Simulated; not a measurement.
AlGaN$_{2}$: zone-centre modes at 18 GPa

Method: DFT PBEsol, scalar-relativistic, plane waves, PAW. Cutoff 420 eV, 8×8×6 k-points (Γ-centred), fixed occupations. No spin polarisation. Phonons by linear response, acoustic sum rule imposed.

The cell, relaxed at 18 GPa:
```yaml
crystal:
  lattice:
    - [3.06333, 0.00000, 0.00000]
    - [0.00000, 3.06333, 0.00000]
    - [0.00000, 0.00000, 4.30263]
  atoms:
    - { symbol: Al, position: [0.50000, 0.50000, 0.50000] }
    - { symbol: Ga, position: [0.00000, 0.00000, 0.00000] }
    - { symbol: N, position: [0.50000, 0.00000, 0.73938] }
    - { symbol: N, position: [0.00000, 0.50000, 0.26062] }
```

Other phases may be more stable at this pressure. The run warned that the force constants aren't converged on this k mesh, so the frequencies and all that is formed from them are rough.

(1) Is this structure stable against zone-centre distortions?

(2) List the optical modes at Γ without the LO field (i marks imaginary ones).

## Answers

(1) Yes, at Γ: no optical mode is imaginary. Strains and other wave vectors aren't tested by this run.

(2)
```json
{"frequency (meV)": "31.2", "degeneracy": "2", "IR intensity of the level ((D/Å)²/amu)": "0.22"}
{"frequency (meV)": "58.4", "degeneracy": "1", "IR intensity of the level ((D/Å)²/amu)": "1.55"}
{"frequency (meV)": "78.8", "degeneracy": "2", "IR intensity of the level ((D/Å)²/amu)": "36.82"}
{"frequency (meV)": "84.6", "degeneracy": "1", "IR intensity of the level ((D/Å)²/amu)": "28.34"}
{"frequency (meV)": "93.0", "degeneracy": "2", "IR intensity of the level ((D/Å)²/amu)": "21.00"}
{"frequency (meV)": "93.5", "degeneracy": "1", "IR intensity of the level ((D/Å)²/amu)": "0.00"}
```

Cost: 1 run of about 1.3 core-minutes, on Intel Xeon Platinum 8488C (Sapphire Rapids) (shared hosts).